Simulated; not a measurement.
Starting structure of a cell relaxation (symmetry kept):

```yaml
crystal:
  lattice:
    - [2.33986, -4.05304, 0.00000]
    - [2.33986, 4.05304, 0.00000]
    - [0.00000, 0.00000, 7.70059]
  atoms:
    - { symbol: In, position: [0.33329, 0.66671, 0.48788] }
    - { symbol: In, position: [0.66671, 0.33329, 0.98788] }
    - { symbol: Sb, position: [0.33338, 0.66662, 0.86212] }
    - { symbol: Sb, position: [0.66662, 0.33338, 0.36212] }
```

These are results of an electronic-structure code, DFT PBEsol, scalar-relativistic, plane waves, PAW, not measurements.

Settings: cutoff 420 eV, Γ-centred mesh 10×10×6 on the computed 4-atom cell, Gaussian smearing of 0.10 eV; no spin polarisation.

Q: What does it relax to?

A: The volume falls by 1.90 Å³/atom to 34.62 Å³/atom, and the energy falls by 12.5 meV/atom. Final structure:
```yaml
crystal:
  lattice:
    - [2.29896, -3.98189, 0.00000]
    - [2.29896, 3.98189, 0.00000]
    - [0.00000, 0.00000, 7.56276]
  atoms:
    - { symbol: In, position: [0.33333, 0.66667, 0.48789] }
    - { symbol: In, position: [0.66667, 0.33333, 0.98789] }
    - { symbol: Sb, position: [0.33334, 0.66666, 0.86211] }
    - { symbol: Sb, position: [0.66666, 0.33334, 0.36211] }
```

Course of the relaxation (steps run on the plane waves of an earlier cell, and the basis is chosen afresh near the end, so energy and pressure can step there; trial steps that raised the energy were taken back; energies are free energies):

```
step E − E_final (meV/atom) largest force component (eV/Å) P (GPa) V (Å³/atom)
   1                    12.5                           0.007    -2.01        36.51
   2                     3.2                           0.013     1.29        33.65
   3                    -0.3                           0.004    -0.13        34.71
   4                    -0.4                           0.001    -0.01        34.62
   5                     0.0                           0.001     0.00        34.62
```

Cost: 1 run of about 6.7 core-minutes, on AMD EPYC (Zen 3) (shared hosts).